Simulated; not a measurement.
# SiO2 (P3_221): zone-centre phonons and dielectric response

Perturbation theory with PBEsol on the PBEsol cell, ground state and force constants on a 6×6×4 mesh. No spin polarisation; the structure comes from an open crystallographic database, the properties from the calculation.

Space group P3_221 (No. 154), trigonal; a = 4.953 Å, c = 5.444 Å in the conventional setting, 12.85 Å³ an atom. Si has 4 O at 1.62 Å; O has 2 Si at 1.62 Å.

```xyz
9
Lattice="4.9528 0.0000 0.0000 -2.4764 4.2893 0.0000 0.0000 0.0000 5.4443" Properties=species:S:1:pos:R:3 pbc="T T T"
Si    2.3320    0.0000    3.6296
Si   -1.1660    2.0196    1.8148
Si    1.3104    2.2697    0.0000
O     1.3852    1.1411    4.2805
O     3.2720    0.6290    2.4657
O     2.7721    2.5191    0.6510
O     0.2957    1.7702    1.1638
O    -1.0913    3.1481    2.9786
O     0.7956    3.6603    4.7934
```

Optical modes without the longitudinal term:
```json
{"ω (cm⁻¹)": "120", "degeneracy": "2", "IR intensity, summed over the level ((D/Å)²/amu)": "0.00"}
{"ω (cm⁻¹)": "194", "degeneracy": "1", "IR intensity, summed over the level ((D/Å)²/amu)": "0.00"}
{"ω (cm⁻¹)": "248", "degeneracy": "2", "IR intensity, summed over the level ((D/Å)²/amu)": "0.39"}
{"ω (cm⁻¹)": "336", "degeneracy": "1", "IR intensity, summed over the level ((D/Å)²/amu)": "0.00"}
{"ω (cm⁻¹)": "341", "degeneracy": "1", "IR intensity, summed over the level ((D/Å)²/amu)": "4.63"}
{"ω (cm⁻¹)": "371", "degeneracy": "2", "IR intensity, summed over the level ((D/Å)²/amu)": "5.73"}
{"ω (cm⁻¹)": "420", "degeneracy": "2", "IR intensity, summed over the level ((D/Å)²/amu)": "16.09"}
{"ω (cm⁻¹)": "440", "degeneracy": "1", "IR intensity, summed over the level ((D/Å)²/amu)": "0.00"}
{"ω (cm⁻¹)": "464", "degeneracy": "1", "IR intensity, summed over the level ((D/Å)²/amu)": "8.67"}
{"ω (cm⁻¹)": "674", "degeneracy": "2", "IR intensity, summed over the level ((D/Å)²/amu)": "1.17"}
{"ω (cm⁻¹)": "756", "degeneracy": "1", "IR intensity, summed over the level ((D/Å)²/amu)": "3.25"}
{"ω (cm⁻¹)": "775", "degeneracy": "2", "IR intensity, summed over the level ((D/Å)²/amu)": "6.75"}
{"ω (cm⁻¹)": "1044", "degeneracy": "2", "IR intensity, summed over the level ((D/Å)²/amu)": "84.89"}
{"ω (cm⁻¹)": "1051", "degeneracy": "1", "IR intensity, summed over the level ((D/Å)²/amu)": "44.68"}
{"ω (cm⁻¹)": "1061", "degeneracy": "1", "IR intensity, summed over the level ((D/Å)²/amu)": "0.00"}
{"ω (cm⁻¹)": "1135", "degeneracy": "2", "IR intensity, summed over the level ((D/Å)²/amu)": "1.04"}
```

The zone-centre optical frequencies run from 120 to 1135 cm⁻¹, none imaginary (the rest of the zone wasn't tested). With the long-range field the highest mode reaches 1213 cm⁻¹. Of the real levels 11 are infrared active, the strongest at 1044 cm⁻¹.

The clamped-ion dielectric constant comes out as 2.48 along x and y, 2.51 along z. With the ions relaxed, ε⁰ is 4.6 along x and y, 4.8 along z. Born charges, averaged over directions: Si +3.37, O -1.69 e.

For comparison, on the r2SCAN cell the mean ε∞ is 2.38 with r2SCAN (ground state on 6×6×4; least gap 6.60 eV), 2.47 with PBE (ground state on 6×6×4; least gap 5.95 eV).

Run times: 8 timed runs behind this needed 4.7 to 62 s of wall time each (median 16 s), on 4 threads of Intel Xeon Platinum 8488C (Sapphire Rapids). For example: PBE band structure (9 atoms), 4.7 s; r2SCAN single point (9 atoms), 5.1 s; PBEsol relaxation (9 atoms), 13 s; PBE relaxation (9 atoms), 14 s; r2SCAN relaxation (9 atoms), 18 s; PBEsol phonon run, 62 s. Launch command: `dft run input.yaml --threads 4 --pin off --max-ram 7372MiB --backend cpu --events-out ev --progress --plain --runs-dir out`. The times give a sense of scale, and aren't a controlled comparison. The hosts were shared, so the times are rough. The program was a development build.
